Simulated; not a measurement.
What a change of settings does: ZrRu

First run: DFT, PBE, all-electron LAPW, scalar-relativistic.

Command: `dft run input.yaml --threads 1 --pin off --max-ram 2048MiB --backend cpu --events-out ev --progress --plain --runs-dir out` It took 17 s on 1 thread of Intel(R) Xeon(R) Platinum 8488C (Sapphire Rapids), with other jobs on the host, peak memory 0.44 GiB.

```yaml
crystal:
  lattice:
    - [2.8178758097, 0.0, 0.0]
    - [0.0, 2.8178758097, 0.0]
    - [0.0, 0.0, 2.8178758097]
  atoms:
    - { symbol: Zr, position: [0.5, 0.5, 0.5] }
    - { symbol: Ru, position: [0.0, 0.0, 0.0] }
kpoints:
  mp_grid: { grid: [11, 11, 11] }
  band_path:
    path:
      - [0.0, 0.0, 0.0]
      - [0.0, 0.5, 0.0]
      - [0.5, 0.5, 0.0]
      - [0.0, 0.0, 0.0]
      - [0.5, 0.5, 0.5]
      - [0.0, 0.5, 0.0]
      - [0.5, 0.5, 0.5]
      - [0.5, 0.5, 0.0]
    npoints: 6
scf:
  occupations: { method: fermi_dirac, width: 0.05 }
hamiltonian:
  xc: pbe
  pseudopotentials: { kind: all_electron, lapw: { basis_error: 0.001 } }
output:
  forces: true
  stress: true
  eigenvalues: true
  populations: true
```

The base volume is that of a database entry, so it needn't be at zero pressure; the structure needn't be the stable phase, at rest or compressed.

This run: volume at 0.65 of the series' base cell.

It converges in 9 SCF iterations at a pressure of 200.7 GPa.

The input is then changed:

```diff
 kpoints:
-  mp_grid: { grid: [11, 11, 11] }
+  mp_grid: { grid: [7, 7, 7] }
   band_path:
   occupations: { method: fermi_dirac, width: 0.05 }
+  mixing: { algorithm: broyden, beta: 0.3, ndim: 16 }
 hamiltonian:
```

Predict the outcome of the changed run.

It converges in 9 SCF iterations at a pressure of 202.0 GPa, free energy +8.7 meV/atom against the first run's. More than one line changes, and not each need have an effect. Some of the changed settings are coarser than converged work would use.
